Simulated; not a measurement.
# YN (Fm-3m): gap against strain (epitaxial in the xy plane)

A 2-atom cell of YN started from a crystallographic database, relaxed with r2SCAN in a PAW code, then strained (epitaxial in the xy plane; changes of length per length, axes as in the cell below) with the atoms relaxed again within the symmetry that is left. Space group Fm-3m (No. 225), cubic; conventional cell a = 4.896 Å, 14.67 Å³ an atom. Around Y lie 6 N at 2.45 Å; around N lie 6 Y at 2.45 Å. (Simulation; spin polarisation is off.)

```yaml
crystal:
  lattice:
    - [0.00000, 2.44805, 2.44805]
    - [2.44805, 0.00000, 2.44805]
    - [2.44805, 2.44805, 0.00000]
  atoms:
    - { symbol: Y, position: [0.00000, 0.00000, 0.00000] }
    - { symbol: N, position: [0.50000, 0.50000, 0.50000] }
```

Gaps are the least over each mesh (r2SCAN 10×10×10, HSE06 6×6×6 when unstrained) and the special points, which keep their unstrained names; stress is the change from the unstrained cell, compression positive.

```csv
strain (%),free normal strain (%),"gap, r2SCAN (eV)","gap, HSE06 (eV)","edges, HSE06","in-plane stress, r2SCAN (GPa)","energy rise, r2SCAN (meV/atom)"
0.0,0.00,0.582,1.094,Γ → X,0.00,0.0
+1.17,-0.58,0.526,1.055,Γ → X,-4.09,4.6
+2.53,-1.24,0.465,1.012,Γ → X,-8.10,20.1
+2.73,-1.33,0.457,1.006,Γ → X,-8.63,23.2
```

The meshes of the hybrids are coarse, so their gaps aren't converged to the digits shown.

Wall-clock times with 2 atoms in the input: r2SCAN single point (4 runs), 1.4 to 6.8 s each; HSE06 single point (4 runs), 14 s to 2.2 min each. They ran on 4 threads of various Intel Xeon processors. The times give a sense of scale, and aren't a controlled comparison. The hosts were shared, so the times are rough. The program was a development build.
